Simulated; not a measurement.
The system is Sr2CuO3.

```xyz
6
Lattice="-1.7425 1.9560 6.3440 1.7425 -1.9560 6.3440 1.7425 1.9560 -6.3440" Properties=species:S:1:pos:R:3 pbc="T T T"
Sr    0.0000    1.9560    4.4713
Sr    1.7425    0.0000    1.8727
Cu    0.0000    1.9560    0.0000
O     0.0000    0.0000    0.0000
O     0.0000    1.9560    1.9540
O     1.7425    0.0000    4.3900
```

Base run:

| Quantity | Value |
| --- | --- |
| Program | unnamed code |
| Functional | BLYP |
| Potentials or basis | built-in PAW |
| Cutoff | 420 eV (not typed: the program's choice for these potentials) |
| k mesh | 10 × 10 × 10 |
| Occupations | fermi-dirac, width 0.05 eV |
| Spin | no spin polarisation |

Its results: band gap on the k mesh none (metal or under the smearing width); pressure 7.2 GPa; largest force 0.313 eV/Å.

Question: The run is repeated on the same cell with these changes: functional from BLYP to revPBE. What comes out?

Answer: Band gap on the k mesh none (metal or under the smearing width); pressure 5.9 GPa; largest force 0.247 eV/Å.

Caveats: an odd number of electrons without spin polarisation forces a metal; a magnetic or distorted state may lie lower; the run has no spin polarisation; semilocal functionals often make such compounds metallic where correlation or magnetic order opens a gap, which also shifts bond lengths; the PAW data sets come from PBE, with cores solved anew for the run's functional, which leaves a small shift of forces and pressure.

Wall times with 6 atoms in the input: BLYP band structure, 25 s; revPBE band structure, 30 s. They ran on 2 threads of Intel Xeon Platinum 8259CL (Skylake/Cascade Lake). Launch command: `dft run input.yaml --threads 2 --pin off --max-ram 5632MiB --backend cpu --events-out ev --progress --plain --runs-dir out`. The times give a sense of scale, and aren't a controlled comparison. The hosts were shared, and the program was a development build.
